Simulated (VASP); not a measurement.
Input of a VASP 6.6.1 run:

The input INCAR:

```
SYSTEM = Ba2CaMoO6
ALGO = Normal
EDIFF = 1E-7
EDIFFG = -0.005
ENCUT = 600
GGA = PS
IBRION = 2
ISIF = 3
ISMEAR = 0
KPAR = 2
LASPH = .True.
LCHARG = .False.
LREAL = .False.
LWAVE = .False.
NELM = 80
NSW = 90
PREC = Accurate
SIGMA = 0.03
```

KPOINTS

```
k-points
0
Gamma
  6 6 6
  0 0 0
```

File POSCAR:

```
Ba2CaMoO6                               
1.0
    0.0000000000      4.1805660157      4.1805660157
    4.1805660157      0.0000000000      4.1805660157
    4.1805660157      4.1805660157      0.0000000000
  Ba              Ca              Mo              O             
     2     1     1     6
Direct
     0.2500000000000000    0.2500000000000000    0.2500000000000000
     0.7500000000000000    0.7500000000000000    0.7500000000000000
     0.0000000000000000    0.0000000000000000    0.0000000000000000
     0.5000000000000000    0.5000000000000000    0.5000000000000000
     0.7294846630819805    0.2705153369180195    0.2705153369180195
     0.2705153369180195    0.7294846630819805    0.2705153369180195
     0.2705153369180195    0.7294846630819805    0.7294846630819805
     0.7294846630819805    0.2705153369180195    0.7294846630819805
     0.2705153369180195    0.2705153369180195    0.7294846630819805
     0.7294846630819805    0.7294846630819805    0.2705153369180195
```

Potentials or basis: VASP PAW PBE potentials, release 64 (Ba_sv, Ca_sv, Mo_sv, O).

The run is started by

```sh
$ cat potpaw_PBE.64/Ba_sv/POTCAR potpaw_PBE.64/Ca_sv/POTCAR potpaw_PBE.64/Mo_sv/POTCAR potpaw_PBE.64/O/POTCAR > POTCAR
$ mpirun -np 2 vasp_std > vasp.out
```

Problem. Estimate the band gap on the k mesh.

Solution. 2.10 eV, indirect (least direct gap 2.18 eV).

Final structure:
```
CELL_PARAMETERS angstrom
0.00000 4.18057 4.18057
4.18057 0.00000 4.18057
4.18057 4.18057 0.00000
ATOMIC_POSITIONS crystal
Ba 0.25000 0.25000 0.25000
Ba 0.75000 0.75000 0.75000
Ca 0.00000 0.00000 0.00000
Mo 0.50000 0.50000 0.50000
O 0.72948 0.27052 0.27052
O 0.27052 0.72948 0.27052
O 0.27052 0.72948 0.72948
O 0.72948 0.27052 0.72948
O 0.27052 0.27052 0.72948
O 0.72948 0.72948 0.27052
```

Caveat: the relaxation stopped at its first step, so nothing moved; spin-orbit coupling is left out, which moves the levels of the heavy elements. As with any semilocal functional, this PBEsol gap is likely too small.

Time and hardware: the PBEsol cell relaxation behind this (10 atoms in its input) took 78 s of wall time on 2 MPI ranks of Intel Xeon Platinum 8488C (Sapphire Rapids). The host was shared with other jobs, which can slow a run.
